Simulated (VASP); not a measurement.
Wanted: the native input for a VASP 6.6.1 run.

```yaml
Task: single point
Functional: PBE
Potentials_or_basis: VASP PAW PBE potentials, release 64 (Ba_sv, V_sv, O)
Cutoff: 520 eV
k_mesh: 7 × 7 × 7
Occupations: fermi-dirac, width 0.05 eV
Spin: collinear spin, ferromagnetic start
Starting_moments: "[0.0, 2.0, 0.0, 0.0, 0.0] μB"
Further_INCAR_settings: ALGO = Normal; EDIFF = 1e-07; NBANDS = 32
```

The structure of BaVO3 lies in POSCAR:

```
BaVO3
1.0
    3.9824850000      0.0000000000      0.0000000000
    0.0000000000      3.9824850000      0.0000000000
    0.0000000000      0.0000000000      3.9824850000
Ba V O
1 1 3
Direct
    0.0000000000      0.0000000000      0.0000000000
    0.5000000000      0.5000000000      0.5000000000
    0.5000000000      0.5000000000      0.0000000000
    0.0000000000      0.5000000000      0.5000000000
    0.5000000000      0.0000000000      0.5000000000
```

The cell comes from a database or a generator and needn't be the stable form of this composition.

One way to write it, as run:

INCAR

```
SYSTEM = BaVO3
PREC = Accurate
ENCUT = 520
EDIFF = 1E-7
ISMEAR = -1
SIGMA = 0.05
LREAL = .FALSE.
LASPH = .TRUE.
NELM = 120
ALGO = Normal
ISIF = 2
LWAVE = .FALSE.
LCHARG = .FALSE.
ISPIN = 2
MAGMOM = 0 2 0 0 0
LORBIT = 11
LMAXMIX = 4
GGA = PE
NBANDS = 32
```

KPOINTS

```
Automatic mesh
0
G
  7 7 7
  0 0 0
```

Potentials or basis: VASP PAW PBE potentials, release 64 (Ba_sv, V_sv, O).

Command:

```console
$ cat potpaw_PBE.64/Ba_sv/POTCAR potpaw_PBE.64/V_sv/POTCAR potpaw_PBE.64/O/POTCAR > POTCAR
$ mpirun -np 1 vasp_std > vasp.out
```

Results of the run:

```json
{
  "Pressure": "-2.4 GPa",
  "Band gap on the k mesh": "none (metal or under the smearing width)",
  "Net moment": "0.00 μB per cell",
  "Valence electrons inside the program's atomic spheres": "Ba 7.99; V 11.37; O 5.00"
}
```

Caveat: semilocal functionals often make such compounds metallic where correlation or magnetic order opens a gap, which also shifts bond lengths.

Wall time 48 s on 1 thread of AMD EPYC 9R45 (Zen 5), with other jobs on the host, peak memory 0.19 GiB.
